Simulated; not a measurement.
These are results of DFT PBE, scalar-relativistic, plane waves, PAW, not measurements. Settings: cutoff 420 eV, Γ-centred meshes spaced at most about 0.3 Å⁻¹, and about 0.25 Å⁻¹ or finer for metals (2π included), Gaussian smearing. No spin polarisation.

Each guess is relaxed in cell and atoms at zero pressure, on a coarse mesh first where it starts far from rest and then on a converged one. The steps can't lower the symmetry of the start, but it can rise. Energies are static (0 K, no zero-point motion).

Two unrelaxed guesses for InGaTe2:

A.

```xyz
4
Lattice="4.7441 0.0000 0.0000 -2.3720 4.1085 0.0000 0.0000 0.0000 6.4670" Properties=species:S:1:pos:R:3 pbc="T T T"
In    0.0000    0.0000    0.0000
Ga    0.0000    0.0000    3.2335
Te    0.0000    2.7390    3.2335
Te    2.3721    1.3695    3.2335
```

B.

```xyz
4
Lattice="4.0469 0.0000 0.0000 -2.0234 3.5047 0.0000 0.0000 0.0000 9.2757" Properties=species:S:1:pos:R:3 pbc="T T T"
In    0.0000    0.0000    4.6379
Ga    2.0235    1.1682    0.0000
Te    2.0235    1.1682    2.2134
Te    2.0235    1.1682    7.0623
```

Task: Do they relax into the same structure? If not, which is lower?

Result: No. B ends lower, by 112 meV/atom. A: P6/mmm at 31.5 Å³/atom → P6/mmm at 35.1 Å³/atom; B: P-6m2 at 32.9 Å³/atom → P-6m2 at 38.0 Å³/atom. Counting Te atoms around Ga and In (those within 1.25 times the shortest such distance or 1.15 times the sum of covalent radii, 1.27 where that leaves under three; the shortest distance is added where it exceeds 1.18 times the sum of covalent radii), the end of A has In 12 from 4.2 Å, Ga 6 from 3.2 Å and the end of B has In 6, Ga 2. End of A. Conventional cell: a = 5.459 Å, c = 5.445 Å. Around In lie 2 Ga at 2.72 Å; around Ga lie 2 In at 2.72 Å and 6 Te at 3.15 Å; Te is surrounded by 3 Ga at 3.15 Å and 3 Te at 3.15 Å. End of B. Conventional cell: a = 4.416 Å, c = 9.000 Å. In has 6 Te at 3.12 Å; Ga is surrounded by 2 Te at 2.69 Å; Te is surrounded by 1 Ga at 2.69 Å and 3 In at 3.12 Å.

Ends held by symmetry can be saddle points. Neither end is the lowest form computed: that has space group I4/mcm (No. 140), is reached from a Materials Project cell and lies 0.39 eV/atom below the better end. Even the lowest of the cells shown lies +0.09 eV/atom against the elements. These runs have no spin–orbit coupling, which can matter for Te. Some structure types and database cells were kept out of the candidates from the start, so a known form may be missing.
